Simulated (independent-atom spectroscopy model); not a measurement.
## Na₂MgSn: microprobe k-ratios

Material: Na₂MgSn, density 2.817 g/cm³ (from a cell in the Crystallography Open Database). Simulated microprobe data: single-scattering Monte Carlo (8000 tracks, Dirac elastic cross sections, Joy-Luo stopping), k-ratios against notional pure-element standards, absorption on the way out, no fluorescence or Coster-Kronig feeding. H to Be give no line.

Beam 20 keV at normal incidence, take-off angle 40°.

```
 line  mass share (%)  k-ratio  k / mass fraction  escaping fraction  mean depth (nm)
Na Kα            24.3   0.0806               0.33               0.22             1100
Mg Kα            12.9   0.0476               0.37               0.25             1100
Sn Lα            62.8    0.567               0.90               0.85              950
```

Run: 0.96 s of CPU time on 1 thread of Intel(R) Xeon(R) Processor @ 2.60GHz (shared host), peak memory 0.87 GiB. The time includes the standards where they had not yet been cached.
